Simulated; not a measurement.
# One structure, 3 elements: Na3P, Na3Sb, Na3Bi

Plane-wave DFT with scalar-relativistic PAW potentials, cutoff 420 eV, Γ-centred meshes chosen by cell and gap, Gaussian smearing with energies taken to zero width. Every cell was relaxed (cell and atoms) in a run of its own, within the symmetry of its start. Functional: PBE.

All members share space group P6_3/mmc and the same sites; only the element on one set of sites changes (P, Sb, Bi). Members needn't be the stable form of their composition. Energies over the elements, where given, are against the elements' standard states in the same functional (H₂, N₂, O₂ and halogens uncorrected, Hg as a solid). The first member:

Space group P6_3/mmc (No. 194). a = 4.966 Å, b = 4.966 Å, c = 8.849 Å, α = 90.00°, β = 90.00°, γ = 120.00°
| atom | site | symmetry | x | y | z |
| --- | --- | --- | --- | --- | --- |
| Na | 2b | -6m2 | 0.0000 | 0.0000 | 0.2500 |
| Na | 4f | 3m. | 0.3333 | 0.6667 | 0.5795 |
| P | 2c | -6m2 | 0.3333 | 0.6667 | 0.2500 |

How do size, gap and binding change down the group?

| compound | V (Å³/atom) | a (Å) | c (Å) | gap on mesh (eV) | energy over elements (eV/atom) |
| --- | --- | --- | --- | --- | --- |
| Na3P | 23.62 | 4.966 | 8.849 | 0.42 | -0.357 |
| Na3Sb | 29.82 | 5.369 | 9.553 | 0.39 | -0.445 |
| Na3Bi | 31.65 | 5.476 | 9.747 | 0.00 | -0.392 |

Over the series the volume grows at each step down the group; a gap opens only for P, Sb (gaps under about 0.1 eV aren't resolved; a zero can be real, or an error of the semilocal functional, which closes small gaps); binding against the elements is strongest for Sb.

Spin-orbit coupling is left out, which matters for the bands of heavy elements. For Tl, Pb and Bi spin-orbit coupling shifts energies too.

Run times: 7 timed runs behind this took 2.2 s to 3.1 min of wall time each (median 23 s), on one thread of Arm Neoverse V1 or Intel Xeon 6975P-C (Granite Rapids), where recorded. Launch command of the longest: `dft run input.yaml --threads 1 --pin off --max-ram 2560MiB --backend cpu --events-out ev --progress --plain --runs-dir out`. Some hosts were shared with other jobs. The program was a development build.
